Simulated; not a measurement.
# SrN2: pressure up to the limit of the methods

The task here is to estimate one member of a computed series from the others.

Program: an electronic-structure code. Level of theory: DFT PBE, with the methods named in each step. These are calculated values, not measurements.

### The starting structure

Symmetry: I4/mmm, No. 139, tetragonal system. Conventional cell: a = 3.817 Å, b = 3.817 Å, c = 6.270 Å, α = 90.00°, β = 90.00°, γ = 90.00°. Sr (site symmetry 4/mmm) is surrounded by 10 N at 2.51 to 2.77 Å. N (site symmetry 4mm) has 1 N at 1.25 Å in its first shell of neighbours.

Structure file:

```cif
data_structure
_symmetry_space_group_name_H-M 'P 1'
_symmetry_Int_Tables_number 1
_cell_length_a 4.1368
_cell_length_b 4.1368
_cell_length_c 4.1368
_cell_angle_alpha 125.050
_cell_angle_beta 125.050
_cell_angle_gamma 81.456
_cell_volume 45.68
loop_
_atom_site_label
_atom_site_type_symbol
_atom_site_fract_x
_atom_site_fract_y
_atom_site_fract_z
_atom_site_occupancy
Sr1 Sr 0.00000 0.00000 0.00000 1
N1 N 0.59965 0.59965 0.00000 1
N2 N 0.40035 0.40035 0.00000 1
```

Whether this phase is the stable one at these pressures isn't tested.

Atoms are numbered in the order of the input: Sr1, N2, N3.

The first run:

input.yaml reads:

```yaml
crystal:
  lattice:
    - [-1.9085838547, 1.9085838547, 3.1349452554]
    - [1.9085838547, -1.9085838547, 3.1349452554]
    - [1.9085838547, 1.9085838547, -3.1349452554]
  atoms:
    - { symbol: Sr, position: [0.0, 0.0, 0.0] }
    - { symbol: "N", position: [0.5996529805, 0.5996529805, 0.0] }
    - { symbol: "N", position: [0.4003470195, 0.4003470195, 0.0] }
kpoints:
  mp_grid: { grid: [13, 13, 13] }
  band_path:
    path:
      - [0.0, 0.0, 0.0]
      - [0.0, 0.0, 0.5]
      - [0.25, 0.25, 0.25]
      - [0.0, 0.5, 0.0]
      - [0.0, 0.0, 0.0]
      - [0.5, 0.5, -0.5]
      - [0.3426621937, 0.6573378063, -0.3426621937]
      - [-0.3426621937, 0.3426621937, 0.3426621937]
      - [0.0, 0.0, 0.0]
    npoints: 14
scf:
  occupations: { method: fermi_dirac, width: 0.05 }
hamiltonian:
  xc: pbe
  pseudopotentials: { kind: all_electron, lapw: { basis_error: 0.001 } }
output:
  forces: true
  stress: true
  eigenvalues: true
  populations: true
```

Run with:

```
> dft run input.yaml --threads 1 --pin off --max-ram 3072MiB --backend cpu --events-out ev --progress --plain --runs-dir out
```

Steps of the session up to this table: The reference volume, LAPW; Volume scaled by 1, norm-conserving; Volume scaled by 0.9, LAPW; Volume scaled by 0.75, LAPW; Volume scaled by 0.6, LAPW; Volume scaled by 0.6, norm-conserving.

One of the session's tables, all rows but one given; the rest of the session is left out.

```
         method  volume over the first  volume (Å³/atom)  pressure (GPa)  largest force (eV/Å)
           LAPW                      1            15.226            1.17                 0.009
           LAPW                    0.9            13.704           10.85                 0.016
           LAPW                   0.75            11.420           41.50                 0.013
           LAPW                    0.6             9.136          119.59                 0.001
            PAW                      1            15.226            1.18                 0.006
            PAW                    0.9            13.704           10.86                 0.001
            PAW                   0.75            11.420           41.49                 0.002
            PAW                    0.6             9.136          119.49                 0.003
norm-conserving                      1            15.226            1.22                 0.009
norm-conserving                    0.6                 ?               ?                     ?
```

**Question.** Estimate the row for norm-conserving, 0.6.

The run gave: volume (Å³/atom): 9.136; pressure (GPa): 119.73; largest force (eV/Å): 0.008.

Timing: 14 timed runs behind this (inputs of 3 atoms) needed 4.2 s to 3 min of wall time each (median 18 s), on one thread of Intel Xeon Platinum 8488C (Sapphire Rapids). The hosts were shared, so the times are rough. The program was a development build.
